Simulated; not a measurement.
Ac:

```xyz
1
Lattice="0.0000 2.6555 2.6555 2.6555 0.0000 2.6555 2.6555 2.6555 0.0000" Properties=species:S:1:pos:R:3 pbc="T T T"
Ac    0.0000    0.0000    0.0000
```

Base run:

```yaml
Program: an electronic-structure code
Functional: PBE
Potentials_or_basis: built-in PAW earlier set
Cutoff: "590 eV (not typed: the program's choice for these potentials)"
k_mesh: 9 × 9 × 9
Occupations: fermi-dirac, width 0.05 eV
Spin: no spin polarisation
Hubbard_terms: Ac f U = 3 eV
```

Its results: band gap on the k mesh none (metal or under the smearing width); pressure 9.4 GPa.

Question: The run is repeated on the same cell with these changes: hubbard terms from Ac f U = 3 eV to Ac f U = 5 eV. What comes out?

Answer: Band gap on the k mesh none (metal or under the smearing width); pressure 11.2 GPa.

Caveats: the magnetic or orbital state may not be the lowest; spin-orbit coupling is left out, which moves the levels of the heavy elements; U without spin polarisation on a metal has little footing; the U is typed as a test and isn't derived for this compound.

Timing: of two timed runs behind this, the shorter took 1.2 s of wall time and the longer 1.3 s, on 2 threads of AMD EPYC 9R45 (Zen 5). The hosts were shared with other jobs. The program was a development build.
